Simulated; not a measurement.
## Relaxing ZnNi

All numbers below come from DFT PBEsol, scalar-relativistic, plane waves, PAW. Settings: 420 eV cutoff, 20×20×16 k-mesh, Gaussian smearing of 0.10 eV, no spin polarisation.

What was changed: uniaxial strain along a, with b, c and atoms relaxed: +2.0 %.

Command:

```bash
dft run input.yaml --threads 1 --pin off --max-ram 2560MiB --backend cpu --events-out ev --progress --plain --runs-dir out
```

Input:

```yaml
crystal:
  lattice:
    - [2.7218828808, 0.0, 0.0]
    - [0.0, 2.6551700651, 0.0]
    - [0.0, 0.0, 3.2046721874]
  atoms:
    - { symbol: Zn, position: [0.5, 0.5, 0.5] }
    - { symbol: Ni, position: [0.0, 0.0, 0.0] }
basis:
  ecutwfc: 420
kpoints:
  mp_grid: { grid: [20, 20, 16] }
hamiltonian:
  xc: pbesol
scf:
  occupations: { method: gaussian, width: 0.1 }
output:
  forces: true
  stress: true
  eigenvalues: true
relax:
  adjacent_minimum: "off"
  f_tol: 0.008
  max_steps: 40
  cell: { stress_tol: 0.015, fix: [a, angles] }
```

F is the free energy. Steps run on the plane waves of an earlier cell, but the last one, and at times one on the way, on a freshly chosen basis, so a repeated geometry can differ a little in energy. The held parts of the cell keep their stress, so P needn't end at zero.

Steps:

| step | F − F(1) (eV) | largest force component (eV/Å) | V (Å³/atom) | P (GPa) |
| --- | --- | --- | --- | --- |
| 1 | 0.0000 | 0.000 | 11.580 | -1.60 |
| 2 | -0.0006 | 0.000 | 11.559 | -1.31 |
| 3 | -0.0012 | 0.000 | 11.529 | -0.91 |
| 4 | -0.0012 | 0.000 | 11.520 | -0.76 |
| 5 | -0.0012 | 0.000 | 11.524 | -0.82 |
| 6 | -0.0011 | 0.000 | 11.524 | -0.82 |

Relaxed structure:

```yaml
crystal:
  lattice:
    - [2.72188, 0.00000, 0.00000]
    - [0.00000, 2.67445, 0.00000]
    - [0.00000, 0.00000, 3.16601]
  atoms:
    - { symbol: Zn, position: [0.50000, 0.50000, 0.50000] }
    - { symbol: Ni, position: [0.00000, 0.00000, 0.00000] }
```

It takes space group Pmmm (No. 47, orthorhombic). Conventional cell: a = 2.674 Å, b = 2.722 Å, c = 3.166 Å, α = 90.00°, β = 90.00°, γ = 90.00°. Zn (site symmetry mmm) is surrounded by 8 Ni at 2.48 Å and 4 Zn at 2.67 to 2.72 Å. Around Ni (site symmetry mmm) lie 8 Zn at 2.48 Å and 4 Ni at 2.67 to 2.72 Å.

The run converged. Time: 3.2 min on 1 thread of Arm Neoverse V1 (shared host), peak memory 0.73 GiB.